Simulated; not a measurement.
# LiTiTe$_{2}$ (P-3m1)

Computed with DFT PBE, scalar-relativistic, plane waves, PAW.

Settings: cutoff 420 eV, Γ-centred mesh 12×12×6 on the computed 4-atom cell, Gaussian smearing of 0.10 eV; collinear spin from starting moments 0 0.83 0 0 μB.

The structure is relaxed at this level of theory with its symmetry kept. Whether it is the stable form of this composition wasn't checked.

Space group P-3m1 (No. 164). a = 3.974 Å, b = 3.974 Å, c = 6.909 Å, α = 90.00°, β = 90.00°, γ = 120.00°
```tsv
atom	site	symmetry	x	y	z
Li	1b	-3m.	0.0000	0.0000	0.5000
Ti	1a	-3m.	0.0000	0.0000	0.0000
Te	2d	3m.	0.3333	0.6667	0.2396
```

- Space group: P-3m1 (No. 164)
- Volume per atom: 23.62 Å³
- Formation energy from the elements' standard states (uncorrected): -0.831 eV/atom
- Kohn–Sham band gap: none (metal)
- Density of states at the Fermi level: 1.48 states/eV per cell
- Löwdin character within 0.5 eV of the Fermi level: Ti 3d 83 %, Te 5p 12 %
- Bader charges (e): Li (1 in the cell) 0.87, Ti (1 in the cell) 1.33, Te (2 in the cell) -1.10
- Total moment: 0.86 μB per cell
- Site moments (μB; atoms counted from 1 over the whole cell): Ti (atom 2) 0.75

Spin-orbit coupling is left out, which matters for the bands of heavy elements.

Only this magnetic start was tried.

Time and hardware: 4 timed runs behind this took 3.3 s to 3.3 min of wall time each, on 1 to 4 threads (processor not recorded). Launch command of the longest: `dft run input.yaml --threads 1 --pin off --max-ram 2560MiB --backend cpu --events-out ev --progress --plain --runs-dir out`. The program was a development build.
